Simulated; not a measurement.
Debugging cell relaxations under several functionals of GaNi, space group Pm-3m (the Python package of the program (0.2.0)).

The script reads `gani.vasp`:
```text
GaNi
1.0
   2.88600000    0.00000000    0.00000000
   0.00000000    2.88600000    0.00000000
   0.00000000    0.00000000    2.88600000
Ga Ni
1 1
Direct
   0.00000000    0.00000000    0.00000000
   0.50000000    0.50000000    0.50000000
```

`lattice_gani.py`
```python
"""Relaxed cell of GaNi under several functionals."""

import dft as az
from ase.io import read
import numpy as np

def edges_and_angles(cell):
    cell = np.asarray(cell)
    a, b, c = np.linalg.norm(cell, axis=1)
    cosines = cell[1] @ cell[2] / (b * c), cell[0] @ cell[2] / (a * c), cell[0] @ cell[1] / (a * b)
    return (a, b, c, *np.degrees(np.arccos(cosines)))


def main() -> None:
    atoms = read("gani.vasp", format="vasp")
    structure = az.Crystal.from_ase(atoms).moments(Ni=2.0)

    calc = (
        structure.calculation()
        .kpoints(9, 9, 9, center="gamma")  # the mesh must be finer for metals
        .spin(az.SpinTreatment.COLLINEAR)  # spin-polarised run
        .basis(470)
        .occupations("Gaussian", width=0.1)  # the run then minimises F = E - TS
        .correlation("mp2")
        .relax(cell=True, max_steps=30)  # relax until the tolerances are met
    )

    levels = [("pbesol", "none"), ("pbesol", "d3bj"), ("lda", "none")]
    print("level            a       b       c    alpha   beta  gamma  V/atom  steps")
    for name, dispersion in levels:
        seen = []
        run = calc.functional(name, dispersion=dispersion).session().plan()
        res = run.execute(on_event=lambda e: seen.append(e) if e["event"] == "relax_step" else None)
        cell = res.lattice.cell_ang
        label = name if dispersion == "none" else f"{name}+{dispersion}"
        print("{:13s} {:7.4f} {:7.4f} {:7.4f} {:6.2f} {:6.2f} {:6.2f}".format(label, *edges_and_angles(cell)), f"{abs(np.linalg.det(cell)) / len(res.lattice.sites):7.3f} {len(seen):5d}")


if __name__ == "__main__":
    main()
```

Running `python lattice_gani.py` prints:
```text
level            a       b       c    alpha   beta  gamma  V/atom  steps
Traceback (most recent call last):
  File "lattice_gani.py", line 40, in <module>
    main()
    ~~~~^^
  File "lattice_gani.py", line 32, in main
    run = calc.functional(name, dispersion=dispersion).session().plan()
          ~~~~~~~~~~~~~~~~~~~~~~~~~~~~~~~~~~~~~~~~~~~~~~~~~~~~^^
  ...
dft.RefusalError: invalid value for `correlation`: it needs basis.gaussian or hamiltonian.integrals
```
(Library frames cut from the traceback.)

Find the fault and give the corrected script.

The fault: a wavefunction method is asked of a plane-wave crystal. The correction:

```diff
--- before
+++ after
@@ -23,3 +23,2 @@
         .occupations("Gaussian", width=0.1)  # the run then minimises F = E - TS
-        .correlation("mp2")
         .relax(cell=True, max_steps=30)  # relax until the tolerances are met
```

With that change:

`python lattice_gani.py` gives:
```text
level            a       b       c    alpha   beta  gamma  V/atom  steps
RunWarning: the starting moments were not kept: the SCF closed with an absolute magnetisation of 1.4e-6 μB, where they sum to 2 μB in size (1 site). That is at most 0.1 of that sum. Measured as dr2_m measures the in/out step, that magnetisation stands 3.4e-12 eV from none, at or under the dr2_threshold of 1.0e-7 eV: [...]
pbesol         2.8732  2.8732  2.8732  90.00  90.00  90.00  11.860     4
pbesol+d3bj    2.8425  2.8425  2.8425  90.00  90.00  90.00  11.483     5
lda            2.8414  2.8414  2.8414  90.00  90.00  90.00  11.470     5
```
(Warnings from the package without file and line, shortened, repeats left out.)

Notes:
- The SCF didn't keep the moments it started from (some shrank, vanished or turned); what is printed is the state reached.
- Forces vanish by symmetry, so the ions can't move, and the end may be a saddle.
- Dispersion corrections can be off by several per cent in the lattices of metals, and by several GPa in the pressure at a fixed cell.
- For a metal this k-point mesh is coarse: on a finer one energies can move by several to tens of meV an atom and pressures by half a GPa or more, differences at one mesh by less.
- The structure is a deposited one; some such entries were measured under pressure or heat, so a shift against it needn't be the functional's error alone.
- Timing: 42 s on 1 thread of Arm Neoverse V2 (shared host), peak memory 0.46 GiB.

(A comment or docstring line of the script was reworded after the run, the code is as it ran.)
